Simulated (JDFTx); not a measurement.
## CsH under changes of volume

One of the cells (27.837 Å³/atom); the others are scaled copies at fixed shape and fractional positions:

```
Cs H
1.0
     3.81841    0.00000    0.00000
     0.00000    3.81841    0.00000
     0.00000    0.00000    3.81841
Cs H
1 1
Direct
  0.00000 0.00000 0.00000
  0.50000 0.50000 0.50000
```

The cell comes from a database or a generator and needn't be the stable form of this composition.

```yaml
Program: JDFTx 1.7.0 (patched build)
Functional: PBE
Potentials_or_basis: PseudoDojo-SR-PBE-0.5-standard
Cutoff: 980 eV
Density_cutoff: 3918 eV
k_mesh: 7 × 7 × 7
Occupations: fermi-dirac, width 0.05 eV
Spin: no spin polarisation
```

| volume (Å³/atom) | energy over the lowest point (meV/atom) | pressure (GPa) | gap on the mesh (eV) |
| --- | --- | --- | --- |
| 26.166 | 8.82 | 1.3 | 3.21 |
| 26.723 | ? | ? | ? |
| 27.280 | 2.36 | 0.6 | 3.13 |
| 27.837 | 0.72 | 0.3 | 3.07 |
| 28.393 | 0.00 | 0.1 | 3.02 |
| 28.950 | 0.11 | -0.2 | 2.97 |
| 29.507 | 0.96 | -0.4 | 2.92 |

Q: What does the run at 26.723 Å³/atom give?

A: Energy over the lowest point 5.02 meV/atom; pressure 0.9 GPa; gap on the mesh 3.19 eV.

Worked out: A Birch-Murnaghan fit of order 3 (a polynomial in V^(-2/3)) to the other rows has its minimum at 28.59 Å³/atom with B0 = V·E''(V) = 11.8 GPa and B' = 4.4. It gives 5.02 meV/atom at 26.723 Å³/atom, against the run's 5.02, and -dE/dV = 0.9 GPa, against 0.9. A parabola through the other rows of the gap, of slope -2.17 eV per unit of ln V there, gives 3.17 eV, against the run's 3.19.

Energies are extrapolated to zero smearing.

Caveats: the empty levels aren't tightly converged; spin-orbit coupling is left out, which moves the levels of the heavy elements; an odd mesh through Γ misses points on the zone boundary, where band edges often lie.

Run times: 7 timed runs behind this (PBE equation of state; inputs of 2 atoms) took 68 to 74 s of wall time each (median 71 s), on one thread of Arm Neoverse N1. Launch command: `jdftx -c 1 -i CsH.in -o CsH.out`. The hosts were shared with other jobs, which can slow a run.
